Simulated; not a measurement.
Input and command of a plane-wave DFT calculation:

```yaml
crystal:
  lattice:
    - [5.2381346314, 0.0, 0.0]
    - [-2.6190673157, 4.5363576593, 0.0]
    - [0.0, 0.0, 4.308270877]
  atoms:
    - { symbol: V, position: [0.3278543157, 0.1639271579, 0.75] }
    - { symbol: V, position: [0.8360728421, 0.1639271579, 0.75] }
    - { symbol: V, position: [0.8360728421, 0.6721456843, 0.75] }
    - { symbol: V, position: [0.6721456843, 0.8360728421, 0.25] }
    - { symbol: V, position: [0.1639271579, 0.8360728421, 0.25] }
    - { symbol: V, position: [0.1639271579, 0.3278543157, 0.25] }
    - { symbol: Si, position: [0.3333333333, 0.6666666667, 0.75] }
    - { symbol: Si, position: [0.6666666667, 0.3333333333, 0.25] }
basis:
  ecutwfc: 420
kpoints:
  mp_grid: { grid: [12, 12, 8] }
hamiltonian:
  xc: pbesol
scf:
  occupations: { method: gaussian, width: 0.1 }
output:
  forces: true
  stress: true
  eigenvalues: true
relax:
  adjacent_minimum: "off"
  f_tol: 0.01
  max_steps: 60
  cell: { stress_tol: 0.1 }
```

```bash
dft run input.yaml --threads 2 --pin off --max-ram 5120MiB --backend cpu --events-out ev --progress --plain --runs-dir out
```

Processor: Intel(R) Xeon(R) Platinum 8488C (Sapphire Rapids), 2 threads, on a host shared with other jobs.

Question: Estimate time, memory and problem size.

Answer: About 70 s on 2 threads of Intel(R) Xeon(R) Platinum 8488C (Sapphire Rapids), on a shared host, peak memory 0.73 GiB. It solves 52 bands at 95 k points (the mesh reduced by symmetry) with about 2001 plane waves (on the last cell), in 38 SCF iterations over 6 ionic steps.
